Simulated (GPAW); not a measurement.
Runs of GPAW 26.7.0 on CuI (Marshite). The structure is cubic, space group F-43m (No. 216). Conventional cell: a = 6.063 Å, b = 6.063 Å, c = 6.063 Å, α = 90.00°, β = 90.00°, γ = 90.00°. I (site symmetry -43m) has 4 Cu at 2.63 Å as nearest neighbours. Around Cu (site symmetry -43m) lie 4 I at 2.63 Å. 

| task | level | potentials or basis | cell | k mesh | cutoff (eV) | smearing | response ecut | maxiter | response k mesh | response bands | kernels | gap on the mesh (eV) | pressure (GPa) |
| --- | --- | --- | --- | --- | --- | --- | --- | --- | --- | --- | --- | --- | --- |
| dielectric tensor | PBE | GPAW PAW data sets (gpaw-data 1.2.1), pw | as given | 6 × 6 × 6 | 450 | fermi-dirac 0.001 eV | 80 eV | 150 | 19 × 19 × 19 | 29 | ["RPA", "ALDA", "ALDA_X"] | 1.14 | - |
| relaxation of cell and atoms | PBEsol | PAW data sets generated in the run's folder for this functional, pw | relaxed to 30 GPa | 8 × 8 × 8 | 600 | fermi-dirac 0.05 eV | - | 150 | - | - | - | (b) | 30.0 |
| single point | PBE | GPAW PAW data sets (gpaw-data 1.2.1), pw | as given | 6 × 6 × 6 | 450 | fermi-dirac 0.05 eV | - | 120 | - | - | - | 1.14 | -0.1 |
| relaxation of cell and atoms | PBEsol | PAW data sets generated in the run's folder for this functional, pw | relaxed | 8 × 8 × 8 | 600 | fermi-dirac 0.05 eV | - | 150 | - | - | - | 1.15 | 0.0 |
| relaxation of cell and atoms | PBEsol | PAW data sets generated in the run's folder for this functional, pw | relaxed to 5 GPa | 8 × 8 × 8 | 600 | fermi-dirac 0.05 eV | - | 150 | - | - | - | 1.39 | 5.0 |
| relaxation of cell and atoms | PBEsol | PAW data sets generated in the run's folder for this functional, pw | relaxed to 10 GPa | 8 × 8 × 8 | 600 | fermi-dirac 0.05 eV | - | 150 | - | - | - | (a) | 10.0 |
| relaxation of cell and atoms | PBEsol | PAW data sets generated in the run's folder for this functional, pw | relaxed to 2 GPa | 8 × 8 × 8 | 600 | fermi-dirac 0.05 eV | - | 150 | - | - | - | 1.25 | 1.9 |
| relaxation of cell and atoms | PBEsol | PAW data sets generated in the run's folder for this functional, pw | relaxed to 20 GPa | 8 × 8 × 8 | 600 | fermi-dirac 0.05 eV | - | 150 | - | - | - | 1.88 | 19.9 |

Alike in all rows: no spin polarisation.

**Question.** Fill in the values left out.

**Answer.** (a) 1.58; (b) 1.80.

Caveats: spin-orbit coupling is left out, which moves the levels of the heavy elements; with this Cu data set, volumes or pressures lay over 1.5 % or 2 GPa off other programs in two to four cells of ten (some runs); the real-space grid changes only in steps as the cell moves (some runs); the long-wavelength limit can be off by several per cent where d states take part (some runs); an odd mesh through Γ misses points on the zone boundary, where band edges often lie (some runs); the cutoff is short for stress and forces, so pressures can be off by a GPa or more (some runs).

A k mesh can miss the band edges, and the runs leave out spin-orbit coupling on I.

Time and hardware: 8 timed runs behind this (inputs of 2 atoms) took 8.9 s to 3.8 min of wall time each (median 98 s), on one thread of various Arm Neoverse and Intel Xeon processors. For example: PBE single point, 8.9 s; PBEsol cell relaxation (6 runs), 74 s to 2 min each. Each time covers all that its run computed. The hosts were shared with other jobs, which can slow a run.
